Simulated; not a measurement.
Zr4CdP6O24: Field gradients at the nuclei

The cell is a computed structure from the Materials Project (it need not be an observed phase), taken as it stands.

```cif
data_Zr4CdP6O24
_symmetry_space_group_name_H-M 'R-3:H'
_symmetry_Int_Tables_number 148
_cell_length_a 8.8898
_cell_length_b 8.8898
_cell_length_c 22.1949
_cell_angle_alpha 90.000
_cell_angle_beta 90.000
_cell_angle_gamma 120.000
loop_
_atom_site_label
_atom_site_type_symbol
_atom_site_symmetry_multiplicity
_atom_site_Wyckoff_symbol
_atom_site_fract_x
_atom_site_fract_y
_atom_site_fract_z
Zr1 Zr 6 c 0.0000 0.0000 0.8641
Zr3 Zr 6 c 0.0000 0.0000 0.3520
Cd Cd 3 b 0.0000 0.0000 0.5000
P P 18 f 0.6269 0.9493 0.4203
O12 O 18 f 0.5344 0.8442 0.4756
O18 O 18 f 0.1859 0.9891 0.3037
O24 O 18 f 0.3582 0.8732 0.5801
O30 O 18 f 0.0268 0.8390 0.4194
```

One atom of each set is listed; the run and its k-mesh use a cell of 35 atoms with edges of 9.00, 9.00, 9.00 Å.

Level of theory: DFT, PBE, plane waves and PAW, scalar-relativistic, 420 eV cutoff, Γ-centred 3×3×3 k-points, Fermi–Dirac smearing 0.02 eV.

Conventions: |V_zz| ≥ |V_yy| ≥ |V_xx|, η = (V_xx − V_yy)/V_zz, C_Q = eQV_zz/h. ν_Q = 3|C_Q|/[2I(2I − 1)].

⁹¹Zr: I = 5/2, Q = -176.0 mb; 17O: I = 5/2, Q = -25.58 mb. Quadrupole moments are those of Pyykkö's year-2017 table.

```tsv
site	atoms	first shell	C_Q (MHz)	η	ν_Q (MHz)
Zr1	2	6 O at 2.05–2.09 Å	-17.6	0.00	2.63
Zr3	2	6 O at 2.01–2.16 Å	12.4	0.00	1.85
O12	6	1 P at 1.51 Å, 1 Zr at 2.09 Å, angle 160°	-5.59	0.08	0.839
O18	6	1 P at 1.54 Å, 1 Zr at 2.01 Å, angle 156°	-5.58	0.02	0.836
O24	6	1 P at 1.52 Å, 1 Zr at 2.05 Å, angle 147°	-5.41	0.07	0.811
O30	6	1 P at 1.55 Å, 1 Zr at 2.16 Å, 1 Cd at 2.38 Å	-5.55	0.62	0.832
```

An axis of threefold or higher order runs through Zr1 and Zr3, so V_zz lies along it and η is zero. At O12, O18 and O24 V_zz points along the shorter of its two bonds, to P (within 4°) in each case. At O30 V_zz points along its shortest bond, to P (within 4°).

Cd, P have no stable isotope with a ground-state quadrupole moment in the table, so these sites are left out.

At this cell the PBE pressure is 5 GPa, so with PBE the cell would grow if it were relaxed. The entry's cell may itself be off. The largest force is 0.8 eV/Å, so the atoms aren't at the calculated equilibrium and relaxing them would move these values. Without spin–orbit coupling (the program notes it for Cd and Zr) the gradients can shift by some per cent, and by up to a factor of two, as the program warns.

The run behind this (35 atoms in its input) took 62 s (wall time) on one thread of Arm Neoverse V2. The command was `dft run input.yaml --threads 1 --pin off --max-ram 2560MiB --backend cpu --events-out ev --progress --plain --runs-dir out`. The host was shared, and the program was a development build.
